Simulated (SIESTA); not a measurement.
Runs of SIESTA 5.4.2 on TiHg. The cell holds a slab with vacuum, 6 atoms: a = 3.009 Å, b = 3.009 Å, c = 25.102 Å, α = 90.00°, β = 90.00°, γ = 90.00°. 

```csv
level,potentials or basis,gap on the mesh (eV),largest force (eV/Å)
PBE,"PseudoDojo 0.4 standard (PBE files), DZP (energy shift 0.003 Ry; two zetas on semicore shells)",none,0.28
PBEsol,"PseudoDojo 0.4 standard (PBEsol files), DZP (energy shift 0.003 Ry; two zetas on semicore shells)",none,0.54
BLYP,"PseudoDojo 0.4 standard (PBE files), DZP (energy shift 0.003 Ry; two zetas on semicore shells)",none,0.35
RPBE,"PseudoDojo 0.4 standard (PBE files), DZP (energy shift 0.003 Ry; two zetas on semicore shells)",none,0.28
WC,"PseudoDojo 0.4 standard (PBEsol files), DZP (energy shift 0.003 Ry; two zetas on semicore shells)",none,0.52
AM05,"PseudoDojo 0.4 standard (PBEsol files), DZP (energy shift 0.003 Ry; two zetas on semicore shells)",none,(a)
PW91,"PseudoDojo 0.4 standard (PBE files), DZP (energy shift 0.003 Ry; two zetas on semicore shells)",none,(b)
LDA,"PseudoDojo 0.4 standard (LDA files), DZP (energy shift 0.003 Ry; two zetas on semicore shells)",none,0.76
```

Alike in all rows: task band structure; no spin polarisation; cell as given; k mesh 9 × 9 × 1; smearing fermi-dirac 0.05 eV; grid cutoff 800 Ry; energy shift 0.003 Ry.

Question: Estimate the missing entries.

Answer: (a) 0.53; (b) 0.29.

Caveats: the valence orbitals were made in a potential fitted to the semicore shell under them, which widens gaps by tenths of an eV or more; the basis of atomic orbitals isn't converged, which shifts pressures, moduli and gaps; the potentials were made for another functional, which shifts forces and pressure (some runs).

A k mesh can miss the band edges, and the runs leave out spin-orbit coupling on Hg.

A gap of «none» marks a metal or a gap under the smearing width.

Not every run made on this cell is shown here.

Time and hardware: 8 timed runs behind this (inputs of 6 atoms) took 3 to 4 min of wall time each (median 3.5 min), on one thread of Arm Neoverse V1. Among them: LDA band structure, 3 min; BLYP band structure, 3.1 min; PBEsol band structure, 3.4 min; PW91 band structure, 3.7 min; PBE band structure, 3.8 min; AM05 band structure, 4 min. Launch command of the longest: `siesta TiHg.fdf > TiHg.out 2>&1`. This isn't a like-for-like benchmark. The hosts were shared with other jobs.
